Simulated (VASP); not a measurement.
Write the native input for VASP 6.6.1 that does the following.

```yaml
Task: single point
Functional: PBE
Potentials_or_basis: VASP PAW PBE potentials, release 64 (I, Cu)
Cutoff: 520 eV
k_mesh: 7 × 7 × 4
Occupations: fermi-dirac, width 0.05 eV
Spin: no spin polarisation
Further_INCAR_settings: ALGO = Normal; EDIFF = 1e-07; NBANDS = 26
```

The structure of CuI lies in POSCAR:

```
CuI
1.0
    4.3100000000      0.0000000000      0.0000000000
   -2.1550000000      3.7325694903      0.0000000000
    0.0000000000      0.0000000000      7.0900000000
I Cu
2 2
Direct
    0.6666666667      0.3333333333      0.8850000000
    0.3333333333      0.6666666667      0.3850000000
    0.6666666667      0.3333333333      0.5000000000
    0.3333333333      0.6666666667      0.0000000000
```

Measurements of this composition are mostly on another form, of space group No. 216.

These files were run (other wordings do the same):

INCAR

```
SYSTEM = CuI
PREC = Accurate
ENCUT = 520
EDIFF = 1E-7
ISMEAR = -1
SIGMA = 0.05
LREAL = .False.
LASPH = .True.
NELM = 100
ALGO = Normal
ISIF = 2
LWAVE = .False.
LCHARG = .False.
GGA = PE
NBANDS = 26
```

KPOINTS

```
regular mesh
0
Gamma
  7 7 4
  0 0 0
```

Potentials or basis: VASP PAW PBE potentials, release 64 (I, Cu).

Launch:

```console
$ cat potpaw_PBE.64/I/POTCAR potpaw_PBE.64/Cu/POTCAR > POTCAR
$ mpirun -np 1 vasp_std > vasp.out
```

Results of the run:

```json
{"Pressure": "-0.4 GPa", "Largest force": "0.147 eV/Å", "Band gap on the k mesh": "1.12 eV, direct"}
```

Caveat: spin-orbit coupling is left out, which moves the levels of the heavy elements.

Run time: 54 s on 1 thread of Intel(R) Xeon(R) Platinum 8559C (Emerald Rapids), on a shared host, peak memory 0.25 GiB.
